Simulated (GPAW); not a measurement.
# ZnO (zincite) (P6_3mc) in GPAW: settings compared, part 2 of 3

GPAW 26.7.0. The steps go on from the part before.

### Step 4. Dielectric tensor, PBE

The input, run.py:

```python
import numpy as np
from ase.dft.bandgap import bandgap
from ase.io import read, write
from gpaw import GPAW, PW
from gpaw.response.df import DielectricFunction

atoms = read('ZnO.cif')

calc = GPAW(mode=PW(600),
            xc='PBE',
            kpts={'size': (8, 8, 4), 'gamma': True},
            occupations={'name': 'fermi-dirac', 'width': 0.001},
            nbands=31,
            convergence={'density': 1e-06},
            maxiter=150,
            txt='gpaw.txt')
atoms.calc = calc
energy = atoms.get_potential_energy()
calc.write('gs.gpw')
write('result.traj', atoms)
print(f'Energy: {energy:.6f} eV')
print('Fermi level:', round(calc.get_fermi_level(), 4), 'eV')
print(f'Gap: {bandgap(calc)[0]:.4f} eV, direct: {bandgap(calc, direct=True)[0]:.4f} eV')

for size in [(12, 12, 7), (17, 17, 9)]:
    name = 'x'.join(str(n) for n in size)
    dense = calc.fixed_density(kpts={'size': size, 'gamma': True},
                               nbands=56, convergence={'bands': 50},
                               update_fermi_level=True, txt=f'dense-{name}.txt')
    dense.write(f'{name}.gpw', mode='all')
    df = DielectricFunction(f'{name}.gpw', frequencies=np.array([0.0]), hilbert=False, eta=0.001,
                            ecut=80, nbands=50, intraband=False, txt=f'df-{name}.txt')
    for xc in ['RPA', 'LR0.1', 'ALDA']:
        for direction in ['x', 'y', 'z', [0, 1, 1], [1, 0, 1], [1, 1, 0]]:
            e0, e = df.get_macroscopic_dielectric_constant(xc=xc, direction=direction)
            print(f'{name} {xc} {direction}: {e0:.4f} without, {e:.4f} with local fields')
```

The input, ZnO.cif:

```cif
data_ZnO
_cell_length_a 3.24930800
_cell_length_b 3.24930800
_cell_length_c 5.20570900
_cell_angle_alpha 90.00000000
_cell_angle_beta 90.00000000
_cell_angle_gamma 120.00000000
_space_group_name_H-M_alt 'P1'
_space_group_name_Hall 'P 1'
_space_group_IT_number 1
loop_
_space_group_symop_operation_xyz
'x,y,z'
loop_
_atom_site_label
_atom_site_type_symbol
_atom_site_symmetry_multiplicity
_atom_site_Wyckoff_symbol
_atom_site_fract_x
_atom_site_fract_y
_atom_site_fract_z
_atom_site_occupancy
Zn1 Zn 1 a 0.6666666667 0.3333333333 0.0000000000 1
Zn2 Zn 1 a 0.3333333333 0.6666666667 0.5000000000 1
O1 O 1 a 0.3333333333 0.6666666667 0.8790100000 1
O2 O 1 a 0.6666666667 0.3333333333 0.3790100000 1
```

Potentials or basis: GPAW PAW data sets (gpaw-data 1.2.1), pw.

The run is started by

```console
OMP_NUM_THREADS=1 python run.py
```

gpaw.txt:

```text
__  _  _
 | _ |_)|_||  |
 |__||  | ||/\| - 26.7.0

Input parameters:
  mode=PW(ecut=600.0),
  convergence={'density': 1e-06},
  kpts=MonkhorstPack(size=(8, 8, 4), gamma=True),
  maxiter=150,
  nbands=31,
  occupations=Occupations(name='fermi-dirac', width=0.001),
  xc=XC(name='PBE')

Diagonalizing LCAO Hamiltonian
Converting LCAO to pw mode

        O

        Zn

           O

           Zn

Atoms  # Å, Bohr magnetons
|   | symbol |         x |        y |        z |    initial magnetic moments |
|---|--------|-----------|----------|----------|-----------------------------|
| 0 |     Zn |  1.624654 | 0.937994 | 0.000000 | ( 0.0000,  0.0000,  0.0000) |
| 1 |     Zn | -0.000000 | 1.875989 | 2.602854 | ( 0.0000,  0.0000,  0.0000) |
| 2 |      O | -0.000000 | 1.875989 | 4.575870 | ( 0.0000,  0.0000,  0.0000) |
| 3 |      O |  1.624654 | 0.937994 | 1.973016 | ( 0.0000,  0.0000,  0.0000) |

Unit cell  # Å
| periodic |         x |        y |        z |  lengths |     angles |
|----------|-----------|----------|----------|----------|------------|
|      yes |  3.249308 | 0.000000 | 0.000000 | 3.249308 |  90.000000 |
|      yes | -1.624654 | 2.813983 | 0.000000 | 3.249308 |  90.000000 |
|      yes |  0.000000 | 0.000000 | 5.205709 | 5.205709 | 120.000000 |

Number of symmetries: 6
Symmetry operations  # r_c * U_cc + t_c -> r_c
|   | kind |            matrix            |
|---|------|------------------------------|
| 0 |  σ   |  1, 1, 0,  0,-1, 0,  0, 0, 1 |
| 1 |  E   |  1, 0, 0,  0, 1, 0,  0, 0, 1 |
| 2 |  C3  |  0, 1, 0, -1,-1, 0,  0, 0, 1 |
| 3 |  σ   |  0,-1, 0, -1, 0, 0,  0, 0, 1 |
| 4 |  σ   | -1, 0, 0,  1, 1, 0,  0, 0, 1 |
| 5 |  C3  | -1,-1, 0,  1, 0, 0,  0, 0, 1 |

BZ-sampling:
  Number of BZ points: 256
  Number of IBZ points: 35

  Monkhorst-Pack size: [8, 8, 4]
  Monkhorst-Pack shift: [0.0625, 0.0625, 0.125]

K-points  # in reciprocal-cell coordinates
|     |                                coordinates |     weight |
|-----|--------------------------------------------|------------|
|   0 | (  0.00000000,   0.00000000,   0.00000000) | 0.00390625 |
|   1 | (  0.00000000,   0.00000000,   0.25000000) | 0.00781250 |
|   2 | (  0.00000000,   0.00000000,   0.50000000) | 0.00390625 |
|   3 | (  0.12500000,   0.00000000,  -0.25000000) | 0.02343750 |
|   4 | (  0.12500000,   0.00000000,   0.00000000) | 0.02343750 |
|   5 | (  0.12500000,   0.00000000,   0.25000000) | 0.02343750 |
|   6 | (  0.12500000,   0.00000000,   0.50000000) | 0.02343750 |
|   7 | (  0.25000000,  -0.12500000,   0.00000000) | 0.02343750 |
|   8 | (  0.25000000,  -0.12500000,   0.25000000) | 0.04687500 |
|   9 | (  0.25000000,  -0.12500000,   0.50000000) | 0.02343750 |
| ... |                                            |            |
|  34 | (  0.50000000,   0.50000000,   0.50000000) | 0.01171875 |

Plane wave coefficients: 1616
Cutoff: 600.0 eV

Spin-components: 1 (collinear spins)
Bands:           31
Projectors:      22
Spin-degeneracy: 2
Datatype:        complex128

Density:
  Valence electrons: 36.0
  Components: 1
  Grid points: [20 20 30]
  Charge: 0.0  # |e|

Potential:
  Grid points: [20 20 30]

species:
  Zn:
    name:    Zinc
    Z:       30.0
    valence: 12
    core:    18
    charge:  0.0  # [|e|]
    compensation charges:
      type: gauss
      rc: 0.37  # [Å]
      lmax: 2
    cutoffs:
      filter: 2.14  # [Å]
      core: 2.28  # [Å]
    projectors
    | kind |    occ | energy [eV] | rcut [Å] |
    |------|--------|-------------|----------|
    |   4s |  2.000 |      -5.977 |    1.286 |
    |   4p |  0.000 |      -1.117 |    1.270 |
    |   3d | 10.000 |     -10.142 |    1.180 |
    |    s |        |      21.234 |    1.286 |
    |    p |        |      26.095 |    1.270 |
    |    d |        |      17.070 |    1.180 |

    Using partial waves for Zn as LCAO basis

  O:
    name:    Oxygen
    Z:       8.0
    valence: 6
    core:    2
    charge:  0.0  # [|e|]
    compensation charges:
      type: gauss
      rc: 0.21  # [Å]
      lmax: 2
    cutoffs:
      filter: 1.17  # [Å]
      core: 0.83  # [Å]
    projectors
    | kind |    occ | energy [eV] | rcut [Å] |
    |------|--------|-------------|----------|
    |   2s |  2.000 |     -23.961 |    0.688 |
    |   2p |  4.000 |      -9.029 |    0.598 |
    |    s |        |       3.251 |    0.688 |
    |    p |        |      18.182 |    0.598 |
    |    d |        |       0.000 |    0.619 |

    Using partial waves for O as LCAO basis

Reference energy: -101804.357908  # eV

eigensolver:
  PPCG
  Converge bands: occupied
  niter=2

density mixing:
  MSR1-Mixer
  Pratt-step length: 0.05
  Maximum mixing coefficient: 0.75
  Old densities: 10
  SVD Regularization: 0.005
  Good broyden scale: 1.0
  Trust region scale: 1.0
  Backstep threshold: 4.0
  History deletion threshold: 6.0
  Fourier metric: weight=20.0, sigma=0.015

occupation numbers:
  Fermi-Dirac:
    width: 0.0010  # eV

poisson solver:
  ecut: 4800.0  # eV

xc functional:
  name: PBE with 2 nearest neighbor stencil

convergence criteria:
- Maximum integral of absolute [dens]ity change: 1e-06 electrons / valence electron
- Maximum [total energy] change in last 3 cyles: 0.0005 eV / valence electron
- Maximum integral of absolute [eigenst]ate change: 4e-08 eV^2 / valence electron
maximum number of iterations: 150

SCF iterations
|iter     | |      energy | eigst |  dens |
|---------|-|-------------|-------|-------|
|iter:   1| |  -21.405004 | +0.20 |       |
|iter:   2| |  -20.510934 | -1.54 | -0.99 |
|iter:   3| |  -18.321181 | -0.45 | -1.04 |
|iter:   4| |  -18.316520 | -3.04 | -1.62 |
|iter:   5| |  -18.321156c| -2.64 | -1.88 |
|iter:   6| |  -18.321281c| -4.48 | -2.94 |
|iter:   7| |  -18.321409c| -5.26 | -3.29 |
|iter:   8| |  -18.321435c| -5.66 | -3.65 |
|iter:   9| |  -18.321435c| -7.11 | -4.37 |
|iter:  10| |  -18.321435c| -8.31c| -4.82 |
|iter:  11| |  -18.321435c| -8.15c| -5.08 |
|iter:  12| |  -18.321435c| -9.88c| -6.45c|

Converged in 12 steps
Energy contributions relative to reference atoms: (reference = -101804.357908)

Energy contributions:
  Kinetic:          42.055227
  Coulomb:         -36.521195
  Zero:              0.256436
  External:          0.000000
  Xc:              -24.111902
  Entropy:          -0.000000
  Spinorbit:         0.000000
  ----------------------------
  Free energy:     -18.321435
  Extrapolated:    -18.321435

dipole moment: (0.000000, 0.000000, -8.242572)  # |e|*Ang

Fermi level: 3.934
Eigenvalues  # (at kpt = [0.000, 0.000, 0.000])
| band index |      eig [eV] | occ [0-2] |
|------------|---------------|-----------|
|          0 |       -14.141 |     2.000 |
|        ... |               |           |
|         10 |        -0.365 |     2.000 |
|         11 |        -0.365 |     2.000 |
|         12 |        -0.099 |     2.000 |
|         13 |         3.108 |     2.000 |
|         14 |         3.108 |     2.000 |
|         15 |         3.845 |     2.000 |
[... 8 lines left out ...]
|         24 |        18.038 |     0.000 |
|         25 |        18.038 |     0.000 |
|        ... |               |           |
|         30 |        23.814 |     0.000 |

Gap: 0.793 eV
Transition (v -> c):
  (s=0, k=0, n=17, [0.00, 0.00, 0.00]) -> (s=0, k=0, n=18, [0.00, 0.00, 0.00])
No difference between direct/indirect transitions
# Writing to gs.gpw (mode='')
```

Run time: 13 min. Hardware: 1 thread of Arm Neoverse V2, shared host; peak memory 1.5 GiB.

Results:

| Quantity | Value |
| --- | --- |
| Free energy | -18.3214 eV |
| Band gap on the k mesh | 0.79 eV, direct |
| Electronic dielectric tensor (diagonal) | 5.09, 5.09, 5.10 |

Electronic dielectric tensor:
```
5.09 0.00 0.00
0.00 5.09 0.00
0.00 0.00 5.10
```

Caveat: the long-wavelength limit can be off by several per cent where d states take part; an odd mesh through Γ misses points on the zone boundary, where band edges often lie.

### Step 5. One-shot levels on a semilocal density, r2SCAN

The input, run.py:

```python
import numpy as np
from ase.dft.bandgap import bandgap
from ase.io import read, write
from ase.units import Ha
from gpaw import GPAW, PW
from gpaw.hybrids.energy import non_self_consistent_energy
from gpaw.new.pw.nschse import non_self_consistent_matrix_elements

atoms = read('ZnO.cif')

calc = GPAW(mode=PW(600),
            xc='MGGA_X_R2SCAN+MGGA_C_R2SCAN',
            kpts={'size': (4, 4, 2), 'gamma': True},
            occupations={'name': 'fermi-dirac', 'width': 0.001},
            nbands=31,
            convergence={'density': 1e-06, 'bands': 29},
            maxiter=150,
            txt='gpaw.txt')
atoms.calc = calc
energy = atoms.get_potential_energy()
calc.write('gs.gpw')
write('result.traj', atoms)
print(f'Energy: {energy:.6f} eV')
print('Fermi level:', round(calc.get_fermi_level(), 4), 'eV')
print(f'Gap: {bandgap(calc)[0]:.4f} eV, direct: {bandgap(calc, direct=True)[0]:.4f} eV')

calc.write('wfs.gpw', mode='all')
eps = calc.eigenvalues()
free = calc.get_potential_energy(force_consistent=True)
semilocal_x = free + calc.get_xc_difference('MGGA_X_R2SCAN')  # without correlation
exact_x = non_self_consistent_energy(calc, 'EXX').sum()
h_x = non_self_consistent_matrix_elements(GPAW('wfs.gpw').dft, 'MGGA_X_R2SCAN')
h_exx = non_self_consistent_matrix_elements(GPAW('wfs.gpw').dft, 'EXX')
shift = np.einsum('sknn->skn', h_exx - h_x).real * Ha
np.savetxt('shift.dat', shift[..., :29].reshape((-1, 29)), fmt='%.4f')
occupied = eps < calc.get_fermi_level()
for name, a in {'r2SCAN0': 0.25, 'r2SCANh': 0.1, 'r2SCAN50': 0.5, 'r2SCAN-EpsX': 0.196}.items():
    levels = (eps + a * shift)[..., :29]
    gap = levels[~occupied[..., :29]].min() - levels[occupied[..., :29]].max()
    print(f'{name}: share {a}, energy {free + a * (exact_x - semilocal_x):.6f} eV, gap {gap:.4f} eV')
```

ZnO.cif is that of step 4.

Potentials or basis: GPAW PAW data sets (gpaw-data 1.2.1), pw.

The run is started by

```console
OMP_NUM_THREADS=1 python run.py
```

gpaw.txt:

```text
__  _  _
 | _ |_)|_||  |
 |__||  | ||/\| - 26.7.0

Input parameters:
  mode=PW(ecut=600.0),
  convergence={'density': 1e-06, 'bands': 29},
  kpts=MonkhorstPack(size=(4, 4, 2), gamma=True),
  maxiter=150,
  nbands=31,
  occupations=Occupations(name='fermi-dirac', width=0.001),
  xc=XC(name='MGGA_X_R2SCAN+MGGA_C_R2SCAN')

Diagonalizing LCAO Hamiltonian
Converting LCAO to pw mode

        O

        Zn

           O

           Zn

Atoms  # Å, Bohr magnetons
|   | symbol |         x |        y |        z |    initial magnetic moments |
|---|--------|-----------|----------|----------|-----------------------------|
| 0 |     Zn |  1.624654 | 0.937994 | 0.000000 | ( 0.0000,  0.0000,  0.0000) |
| 1 |     Zn | -0.000000 | 1.875989 | 2.602854 | ( 0.0000,  0.0000,  0.0000) |
| 2 |      O | -0.000000 | 1.875989 | 4.575870 | ( 0.0000,  0.0000,  0.0000) |
| 3 |      O |  1.624654 | 0.937994 | 1.973016 | ( 0.0000,  0.0000,  0.0000) |

Unit cell  # Å
| periodic |         x |        y |        z |  lengths |     angles |
|----------|-----------|----------|----------|----------|------------|
|      yes |  3.249308 | 0.000000 | 0.000000 | 3.249308 |  90.000000 |
|      yes | -1.624654 | 2.813983 | 0.000000 | 3.249308 |  90.000000 |
|      yes |  0.000000 | 0.000000 | 5.205709 | 5.205709 | 120.000000 |

Number of symmetries: 6
Symmetry operations  # r_c * U_cc + t_c -> r_c
|   | kind |            matrix            |
|---|------|------------------------------|
| 0 |  σ   |  1, 1, 0,  0,-1, 0,  0, 0, 1 |
| 1 |  E   |  1, 0, 0,  0, 1, 0,  0, 0, 1 |
[... 116 lines left out ...]
  ecut: 4800.0  # eV

xc functional:
  name: MGGA_X_R2SCAN+MGGA_C_R2SCAN with 2 nearest neighbor stencil

convergence criteria:
- Maximum integral of absolute [dens]ity change: 1e-06 electrons / valence electron
- Maximum [total energy] change in last 3 cyles: 0.0005 eV / valence electron
- Maximum integral of absolute [eigenst]ate change: 4e-08 eV^2 / valence electron
maximum number of iterations: 150

SCF iterations
|iter     | |      energy | eigst |  dens |
|---------|-|-------------|-------|-------|
|iter:   1| |  -44.022479 | +2.28 |       |
|iter:   2| |  -36.207028 | +0.31 | -1.00 |
|iter:   3| |  -36.408581 | -0.43 | -1.01 |
|iter:   4| |  -34.550417 | -0.83 | -1.06 |
|iter:   5| |  -34.472824 | -2.00 | -1.65 |
|iter:   6| |  -34.491104 | -2.40 | -1.96 |
|iter:   7| |  -34.490881 | -4.28 | -2.98 |
|iter:   8| |  -34.490931c| -4.12 | -3.40 |
|iter:   9| |  -34.490930c| -6.00 | -4.25 |
|iter:  10| |  -34.490930c| -7.47c| -4.74 |
|iter:  11| |  -34.490930c| -7.46c| -5.27 |
|iter:  12| |  -34.490930c| -7.78c| -5.91 |
|iter:  13| |  -34.490930c| -8.60c| -6.62c|

Converged in 13 steps
Energy contributions relative to reference atoms: (reference = -101804.357908)

Energy contributions:
  Kinetic:          64.348012
  Coulomb:         -55.798549
  Zero:              0.137501
  External:          0.000000
  Xc:              -43.177893
  Entropy:          -0.000000
  Spinorbit:         0.000000
  ----------------------------
  Free energy:     -34.490930
  Extrapolated:    -34.490930

dipole moment: (0.000000, 0.000001, -8.167823)  # |e|*Ang

Fermi level: 4.521
Eigenvalues  # (at kpt = [0.000, 0.000, 0.000])
| band index |      eig [eV] | occ [0-2] |
|------------|---------------|-----------|
|          0 |       -15.482 |     2.000 |
|        ... |               |           |
|         10 |        -0.731 |     2.000 |
|         11 |        -0.731 |     2.000 |
|         12 |        -0.479 |     2.000 |
|         13 |         2.757 |     2.000 |
|         14 |         2.758 |     2.000 |
|         15 |         3.514 |     2.000 |
[... 8 lines left out ...]
|         24 |        18.609 |     0.000 |
|         25 |        18.609 |     0.000 |
|        ... |               |           |
|         30 |        24.180 |     0.000 |

Gap: 1.226 eV
Transition (v -> c):
  (s=0, k=0, n=17, [0.00, 0.00, 0.00]) -> (s=0, k=0, n=18, [0.00, 0.00, 0.00])
No difference between direct/indirect transitions
# Writing to gs.gpw (mode='')

# Writing to wfs.gpw (mode='all')
```

stdout:

```text
Energy: -34.490930 eV
Fermi level: 4.5207 eV
Gap: 1.2259 eV, direct: 1.2259 eV
IBZ(<points: 8, symmetries: 6>)
Occupied bands: 18
DFT energy: -34.49092990647806 eV
minus DFT-XC energy: 43.177893085451394 eV
Core-core contribution:          -3363.841
Valence-core contribution:        -361.315
Valence-valence contribution:     -549.705
r2SCAN0: share 0.25, energy -30.684620 eV, gap 3.6823 eV
r2SCANh: share 0.1, energy -32.968406 eV, gap 2.2085 eV
r2SCAN50: share 0.5, energy -26.878309 eV, gap 6.1387 eV
r2SCAN-EpsX: share 0.196, energy -31.506783 eV, gap 3.1517 eV
```

Run time: 2.1 min. Hardware: 1 thread of Arm Neoverse V2, shared host; peak memory 0.47 GiB.

What came out:

```
Free energy            : -34.4909 eV
Band gap on the k mesh : 1.23 eV, direct
```

Levels at points of the mesh, in eV from the valence-band top:
```
           k point  band 15  band 16  band 17  band 18  band 19  band 20  band 21  band 22
(0.00, 0.00, 0.00)    -0.83    -0.07     0.00     0.00     1.23     5.83     8.86    13.63
(0.00, 0.00, 0.50)    -0.41    -0.41    -0.41    -0.41     3.92     3.92    10.83    10.83
(0.50, 0.50, 0.00)    -2.85    -2.33    -1.29    -0.85     6.39     7.33     8.10     9.25
(0.50, 0.50, 0.50)    -1.54    -1.54    -1.38    -1.38     6.24     6.24     9.13     9.13
```

Band gaps from one-shot exact exchange on these states (eV): r2scan0 3.68, r2scanh 2.21, r2scan50 6.14, r2scan_epsx 3.15

Caveat: the k mesh is coarse (spacing up to 0.60 Å⁻¹), so the values aren't converged; energy and the plain gap are those of the semilocal run; the hybrids' values are one shot on its orbitals and mesh; the PAW data sets were made with another functional, which shifts forces and pressure a little. r2SCAN opens gaps a little over a GGA but as a rule still falls short of measured ones.

(Part 2 of 3 ends here.)
